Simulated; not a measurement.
Space group Pm-3m (No. 221). a = 3.260 Å, b = 3.260 Å, c = 3.260 Å, α = 90.00°, β = 90.00°, γ = 90.00°
| atom | site | symmetry | x | y | z |
| --- | --- | --- | --- | --- | --- |
| Sc | 1b | m-3m | 0.5000 | 0.5000 | 0.5000 |
| Pt | 1a | m-3m | 0.0000 | 0.0000 | 0.0000 |

Equation of state of this ScPt structure (not necessarily the ground state), with shape and atoms relaxed at each volume where symmetry leaves them free. It has no gap at any of these volumes. Level of theory: DFT PBEsol, scalar-relativistic, plane waves, PAW.

Settings: cutoff 420 eV, Γ-centred mesh 14×14×14 on the computed 2-atom cell, Gaussian smearing of 0.10 eV; no spin polarisation.

```csv
V (Å³/atom),E − E(largest V) (meV/atom),P (GPa)
15.248,77.87,25.48
15.768,8.50,17.49
16.288,-36.93,10.69
16.807,-62.00,4.90
17.327,-69.69,-0.04
17.847,-62.56,-4.25
18.367,-42.79,-7.83
19.060,0.00,-11.78
```

Problem. Fit a third-order Birch–Murnaghan equation to E(V).

Solution. V0 = 17.32 Å³/atom, B0 = 152 GPa, B0' = 4.3.

Spin-orbit coupling is left out, which matters for the bands of heavy elements.

Wall time of the runs with 2 atoms in the input, where recorded: PBEsol single point (7 runs), 3.5 to 5.2 s each on one thread of Arm Neoverse V1; PBEsol cell relaxation, 16 s on one thread of Arm Neoverse V2. Each time covers all that its run computed. The hosts were shared with other jobs. The program was a development build.
